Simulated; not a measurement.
All numbers below come from DFT PBE, scalar-relativistic, plane waves, PAW. Settings: cutoff 420 eV, Γ-centred meshes no coarser than 0.19 Å⁻¹ for metals and 0.3 Å⁻¹ for insulators (2π included), Gaussian smearing.

Temperature and zero-point effects are left out. The comparison covers the computed candidates alone. The k mesh leaves about 4 meV/atom of noise in metals. No run is spin-polarised.

6 distinct structures were compared, and only named types are asked about.

Task: Which is lower for ZrP₂, the beta-cristobalite or the fluorite structure, and by how much?

Result: The fluorite structure, by 787 meV/atom. It takes 20.3 Å³/atom against 62.4.

Task: Which is lower for ZrP₂, the beta-cristobalite or the marcasite structure, and by how much?

Result: The marcasite structure, by 990 meV/atom. It takes 21.2 Å³/atom against 62.4.

Task: Which is lower for ZrP₂, the fluorite or the marcasite structure, and by how much?

Result: The marcasite structure, by 203 meV/atom. It takes 21.2 Å³/atom against 20.3.

Timing: 8 of the runs behind this (PBE cell relaxation; inputs of 2 to 12 atoms) took 30 s to 8.5 min of wall time each (median 2.1 min), on one thread of various Arm Neoverse and Intel Xeon processors (where recorded). Some hosts were shared, so the times are rough. The program was a development build.
